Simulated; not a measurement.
Method: DFT PBE, scalar-relativistic, plane waves, PAW.

Structure of YSi2Os2:

```
Y Si Os
1.0
    -2.08532    2.08532    4.85040
     2.08532   -2.08532    4.85040
     2.08532    2.08532   -4.85040
Y Si Os
1 2 2
Direct
  0.00000 0.00000 0.00000
  0.37198 0.37198 0.00000
  0.62802 0.62802 0.00000
  0.75000 0.25000 0.50000
  0.25000 0.75000 0.50000
```

Settings: cutoff 420 eV, Γ-centred mesh 12×12×12 on the computed 5-atom cell, Gaussian smearing of 0.10 eV; no spin polarisation.

Levels along Γ–X–P–N–Γ–M–S | S0–Γ | X–R | G–M, in eV from the Fermi level, sorted by energy at each point. Points in fractions of the primitive reciprocal vectors: Γ (0.000 0.000 0.000), X (0.000 0.000 0.500), P (0.250 0.250 0.250), N (0.000 0.500 0.000), M (0.500 0.500 -0.500), S (0.296 0.704 -0.296), S0 (-0.296 0.296 0.296), R (-0.092 0.092 0.500), G (0.500 0.500 -0.092).
| point | k (1/Å, with 2π) | band 22 | band 23 | band 24 | band 25 | band 26 | band 27 | band 28 |
| --- | --- | --- | --- | --- | --- | --- | --- | --- |
| Γ | 0.000 | -1.03 | -0.81 | -0.34 | -0.34 | -0.23 | 0.43 | 2.33 |
| - | 0.152 | -1.06 | -0.79 | -0.39 | -0.31 | -0.27 | 0.31 | 2.31 |
| - | 0.304 | -1.08 | -0.83 | -0.54 | -0.44 | -0.42 | 0.06 | 1.65 |
| - | 0.457 | -1.06 | -0.92 | -0.71 | -0.70 | -0.58 | -0.09 | 1.46 |
| - | 0.609 | -1.46 | -1.00 | -0.97 | -0.82 | -0.54 | -0.14 | 1.65 |
| - | 0.761 | -1.86 | -1.36 | -1.10 | -0.77 | -0.42 | -0.20 | 2.00 |
| - | 0.913 | -2.07 | -1.86 | -1.00 | -0.68 | -0.33 | -0.33 | 2.30 |
| X | 1.065 | -2.27 | -2.14 | -0.88 | -0.64 | -0.44 | -0.29 | 2.43 |
| - | 1.111 | -2.27 | -2.14 | -0.88 | -0.65 | -0.44 | -0.29 | 2.44 |
| - | 1.158 | -2.27 | -2.15 | -0.87 | -0.66 | -0.43 | -0.30 | 2.45 |
| - | 1.204 | -2.27 | -2.17 | -0.86 | -0.68 | -0.42 | -0.31 | 2.46 |
| - | 1.250 | -2.27 | -2.19 | -0.85 | -0.71 | -0.42 | -0.32 | 2.48 |
| - | 1.297 | -2.27 | -2.22 | -0.84 | -0.74 | -0.41 | -0.33 | 2.50 |
| - | 1.343 | -2.27 | -2.25 | -0.82 | -0.77 | -0.40 | -0.33 | 2.52 |
| P | 1.389 | -2.28 | -2.27 | -0.79 | -0.79 | -0.40 | -0.34 | 2.54 |
| - | 1.497 | -2.25 | -2.07 | -0.88 | -0.87 | -0.33 | -0.16 | 2.52 |
| - | 1.604 | -2.18 | -1.97 | -1.00 | -0.98 | -0.24 | 0.17 | 2.49 |
| - | 1.712 | -2.17 | -1.86 | -1.10 | -1.05 | -0.20 | 0.55 | 2.54 |
| - | 1.820 | -2.24 | -1.65 | -1.22 | -1.16 | -0.20 | 0.90 | 2.49 |
| - | 1.927 | -2.29 | -1.57 | -1.42 | -1.17 | -0.23 | 1.08 | 2.47 |
| - | 2.035 | -2.21 | -1.69 | -1.69 | -0.99 | -0.26 | 1.04 | 2.65 |
| N | 2.142 | -2.03 | -1.92 | -1.76 | -0.90 | -0.28 | 0.98 | 2.82 |
| - | 2.260 | -1.80 | -1.77 | -1.67 | -0.89 | -0.26 | 1.03 | 2.37 |
| - | 2.377 | -1.57 | -1.45 | -1.30 | -0.85 | -0.23 | 1.18 | 1.69 |
| - | 2.494 | -1.32 | -1.10 | -0.84 | -0.77 | -0.22 | 1.06 | 1.42 |
| - | 2.611 | -1.12 | -0.80 | -0.70 | -0.41 | -0.24 | 0.58 | 1.74 |
| - | 2.728 | -1.08 | -0.71 | -0.55 | -0.33 | -0.06 | 0.33 | 2.12 |
| - | 2.845 | -1.09 | -0.78 | -0.39 | -0.31 | -0.14 | 0.38 | 2.33 |
| Γ | 2.962 | -1.03 | -0.81 | -0.34 | -0.34 | -0.23 | 0.43 | 2.33 |
| - | 3.055 | -1.28 | -0.74 | -0.30 | -0.30 | 0.06 | 0.47 | 2.33 |
| - | 3.147 | -1.69 | -0.55 | -0.20 | -0.20 | 0.33 | 0.78 | 2.33 |
| - | 3.240 | -2.04 | -0.28 | -0.05 | -0.05 | 0.37 | 1.38 | 2.33 |
| - | 3.332 | -2.17 | 0.06 | 0.14 | 0.14 | 0.38 | 2.00 | 2.33 |
| - | 3.425 | -2.29 | 0.34 | 0.34 | 0.38 | 0.42 | 2.33 | 2.53 |
| - | 3.518 | -2.37 | 0.39 | 0.48 | 0.48 | 0.72 | 2.33 | 2.50 |
| M | 3.610 | -2.40 | 0.39 | 0.54 | 0.54 | 0.85 | 2.33 | 2.48 |
| - | 3.698 | -2.25 | 0.20 | 0.32 | 0.48 | 1.16 | 2.29 | 2.53 |
| - | 3.785 | -2.03 | -0.25 | 0.14 | 0.31 | 1.50 | 2.10 | 2.76 |
| - | 3.873 | -1.84 | -0.66 | -0.15 | 0.05 | 1.65 | 1.88 | 2.70 |
| - | 3.961 | -1.71 | -1.00 | -0.51 | -0.28 | 1.44 | 1.67 | 2.76 |
| - | 4.049 | -1.68 | -1.26 | -0.88 | -0.67 | 1.12 | 1.50 | 2.89 |
| - | 4.136 | -1.76 | -1.46 | -1.21 | -1.07 | 0.90 | 1.36 | 2.51 |
| S | 4.224 | -1.90 | -1.59 | -1.47 | -1.42 | 0.80 | 1.27 | 2.10 |
| S0 | 4.224 | -1.90 | -1.59 | -1.47 | -1.42 | 0.80 | 1.27 | 2.10 |
| - | 4.351 | -2.04 | -2.00 | -1.61 | -1.48 | 0.70 | 1.20 | 1.50 |
| - | 4.479 | -2.00 | -1.74 | -1.48 | -1.34 | 0.55 | 0.93 | 1.24 |
| - | 4.606 | -1.51 | -1.35 | -1.15 | -1.09 | 0.34 | 0.40 | 1.39 |
| - | 4.734 | -1.06 | -1.05 | -0.85 | -0.65 | -0.01 | 0.14 | 1.66 |
| - | 4.862 | -0.86 | -0.85 | -0.68 | -0.33 | -0.19 | 0.14 | 2.05 |
| - | 4.989 | -1.02 | -0.80 | -0.42 | -0.26 | -0.26 | 0.34 | 2.33 |
| Γ | 5.117 | -1.03 | -0.81 | -0.34 | -0.34 | -0.23 | 0.43 | 2.33 |
| X | 5.117 | -2.27 | -2.14 | -0.88 | -0.64 | -0.44 | -0.29 | 2.43 |
| - | 5.145 | -2.27 | -2.14 | -0.87 | -0.68 | -0.44 | -0.25 | 2.43 |
| - | 5.173 | -2.28 | -2.14 | -0.84 | -0.77 | -0.44 | -0.14 | 2.43 |
| - | 5.201 | -2.30 | -2.14 | -0.88 | -0.79 | -0.44 | -0.02 | 2.44 |
| - | 5.229 | -2.33 | -2.15 | -0.98 | -0.72 | -0.44 | 0.11 | 2.44 |
| - | 5.257 | -2.36 | -2.16 | -1.07 | -0.64 | -0.45 | 0.25 | 2.44 |
| - | 5.285 | -2.40 | -2.17 | -1.16 | -0.55 | -0.45 | 0.39 | 2.44 |
| R | 5.313 | -2.45 | -2.19 | -1.23 | -0.46 | -0.45 | 0.54 | 2.44 |
| G | 5.313 | -2.45 | -2.19 | -1.23 | -0.46 | -0.45 | 0.54 | 2.44 |
| - | 5.438 | -2.49 | -2.28 | -1.37 | -0.49 | 0.10 | 1.19 | 2.46 |
| - | 5.561 | -2.27 | -2.22 | -1.21 | -0.53 | 0.71 | 1.86 | 2.46 |
| - | 5.686 | -2.00 | -1.77 | -0.88 | -0.55 | 1.32 | 2.44 | 2.52 |
| - | 5.810 | -1.82 | -1.22 | -0.47 | -0.41 | 1.84 | 2.38 | 2.72 |
| - | 5.934 | -1.89 | -0.61 | -0.06 | -0.03 | 1.86 | 2.32 | 2.52 |
| - | 6.058 | -2.15 | 0.03 | 0.26 | 0.38 | 1.34 | 2.31 | 2.50 |
| M | 6.182 | -2.40 | 0.39 | 0.54 | 0.54 | 0.85 | 2.33 | 2.48 |

Spin-orbit coupling is left out, which matters for the bands of heavy elements.

Cost: 1 run of about 2.6 core-minutes, on Arm Neoverse V1 (shared hosts).